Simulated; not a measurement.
## Run times of several calculations on KBa2P5O15

Cell: 46 atoms, space group Pc, a = 8.646 Å, b = 7.329 Å, c = 13.729 Å, α = 90.00°, β = 128.37°, γ = 90.00°.

All runs are DFT with the program on 4 threads of Arm Neoverse V1 (aarch64; 8 cores open to the job, memory cap 8.0 GiB, no GPU), a shared host.

(1) Rank the runs by wall time, shortest first.
A. single point, PBE, 420 eV, 4×4×3 k-points, smearing 0.02 eV
B. relaxation of the ions, PBE, 420 eV, 4×4×3 k-points, smearing 0.02 eV
C. single point at relaxed positions, r2SCAN, 500 eV, 4×4×3 k-points, smearing 0.02 eV

Results:

(1) A (3.4 min, 3.8 GiB), C (5.5 min, 5.5 GiB), B (13 min, 4.4 GiB).
